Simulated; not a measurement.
BF3 on a (100) slab of WC (P-6m2 (No. 187)), 6 planes, outer planes W (top) and C (bottom), 1 a cell of 32.9 Å², relaxed and still whole (its atoms last):

```
CELL_PARAMETERS angstrom
5.66533 0.00000 0.00000
0.00000 5.80381 0.00000
0.00000 0.00000 23.86396
ATOMIC_POSITIONS crystal
C 0.25000 0.00000 0.33523
C 0.25000 0.50000 0.33523
C 0.75000 0.00000 0.33523
C 0.75000 0.50000 0.33523
W 0.00000 0.75000 0.37034
W 0.00000 0.25000 0.37034
W 0.50000 0.75000 0.37034
W 0.50000 0.25000 0.37034
C 0.25000 0.75000 0.44054
C 0.25000 0.25000 0.44054
C 0.75000 0.75000 0.44054
C 0.75000 0.25000 0.44054
W 0.00007 0.50004 0.47621
W 0.00006 0.00000 0.47596
W 0.49995 0.50000 0.47624
W 0.49994 0.00000 0.47596
C 0.25018 0.50029 0.54739
C 0.24996 0.99993 0.54691
C 0.75000 0.50008 0.54724
C 0.75017 0.99992 0.54654
W 0.99957 0.24876 0.57966
W 0.99970 0.75147 0.57983
W 0.50068 0.24831 0.57973
W 0.50038 0.75155 0.57978
B 0.77085 0.08305 0.72524
F 0.95332 0.22602 0.72302
F 0.80726 0.85896 0.73129
F 0.55240 0.16568 0.72485
```

All numbers below come from an electronic-structure code, DFT PBE+D3(BJ), scalar-relativistic, plane waves, PAW. Settings: cutoff 420 eV, Γ-centred mesh 4×3×1 on the computed 28-atom cell, Gaussian smearing of 0.10 eV; no spin polarisation. A dipole correction removes the field between periodic images along c.

It binds with 0.25 eV a molecule against the clean slab and the free molecule (no zero-point or thermal terms); its shortest contact is F–W 3.43 Å. Take first-order desorption with no barrier to adsorption, no reaction on the face and an assumed prefactor of 10^13 s⁻¹.

Q: How long does a molecule stay at 473 K?

A: τ = ν⁻¹·exp(E/k_BT) with k_BT = 0.0408 eV: E/k_BT = 6.1, so τ ≈ 5×10^-11 s. At about one hit a site a second (10⁻⁶ mbar) the coverage is near τ × 1 s⁻¹, so a layer needs more than atmospheric pressure.

Q: Where does its peak lie in a desorption experiment heated at 2 K/s?

A: The peak obeys E/(k_B·T_p²) = (ν/β)·exp(−E/k_BT_p). Solving gives T_p ≈ 95 K (E/k_BT_p = 30.4). An error of 0.1 eV in E moves it by about 38 K, and larger molecules have larger prefactors, which lowers it.

Q: Is this physisorption or chemisorption?

A: The tightest contact, B–W 3.83 Å, is 1.56 times the sum of covalent radii, and deformation and lateral interaction add up to 0.00 eV; about 0.02 e cross the plane between them. This is physisorption.

Spin polarisation was left out, and a magnetic state may lie lower.

Wall time of the runs, where recorded: PBE+D3(BJ) cell relaxation (2 atoms), 13 s; PBE+D3(BJ) single point (3 runs, 4 to 28 atoms), 3.6 to 28 s each; PBE+D3(BJ) relaxation (4 runs, 4 to 28 atoms), 15 s to 14 min each. They ran on 4 threads of various Arm Neoverse and Intel Xeon processors. Launch command of the longest: `dft run input.yaml --threads 4 --pin off --max-ram 10240MiB --backend cpu --events-out ev --progress --plain --runs-dir out`. This isn't a like-for-like benchmark. The hosts were shared, so the times are rough. The program was a development build.
